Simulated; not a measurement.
A run of the program is set up as follows.

Contents of input.yaml:

```yaml
crystal:
  lattice:
    - [-1.9531, 1.9531, 6.06235]
    - [1.9531, -1.9531, 6.06235]
    - [1.9531, 1.9531, -6.06235]
  atoms:
    - { symbol: Eu, position: [0.0, 0.0, 0.0], spin: 7.0 }
    - { symbol: As, position: [0.6375, 0.6375, 0.0] }
    - { symbol: As, position: [0.3625, 0.3625, 0.0] }
    - { symbol: Fe, position: [0.75, 0.25, 0.5], spin: 3.0 }
    - { symbol: Fe, position: [0.25, 0.75, 0.5], spin: 3.0 }
hamiltonian:
  xc: pbe
  pseudopotentials: { kind: paw }
magnetization:
  spin_polarized: true
kpoints:
  mp_grid: { grid: [10, 10, 10] }
scf:
  occupations: { method: fermi_dirac, width: 0.05 }
output:
  forces: true
  stress: true
  eigenvalues: true
  write_density: true
  write_potential: true
  elf: true
  volumetric_format: npy
```

Potentials or basis: built-in PAW.

The run is started by

```sh
$ dft run input.yaml --threads 2 --pin off --max-ram 5120MiB --backend cpu --events-out ev --progress --plain --runs-dir out
```

Task: Predict the net moment.

Result: 8.44 μB per cell.

Task: Estimate the site moments.

Result: Eu +6.78; As -0.05; Fe +0.76 μB.

Task: Predict the absolute moment.

Result: 8.78 μB per cell.

Task: What does it give for the band gap on the k mesh?

Result: None (metal or under the smearing width).

Forces in eV/Å, atoms in the order of the input:
```
Eu   0.000  0.000  0.000
As   0.000  0.000  0.665
As   0.000  0.000 -0.665
Fe   0.000  0.000  0.000
Fe   0.000  0.000  0.000
```

Caveat: spin-orbit coupling is left out, which moves the levels of the heavy elements; without U or exact exchange the f levels are misplaced, which can close gaps and shift moments and volumes; only a ferromagnetic start was run, and an antiferromagnetic order may lie lower in energy. The state reached can hang on the start; a lower one may exist.

Cost: the PBE single point behind this (5 atoms in its input) took 3.5 min (wall time) on 2 threads of Intel Xeon at 2.6 GHz (Ice Lake), with a peak memory of 2.9 GiB. The host was shared with other jobs. The program was a development build.
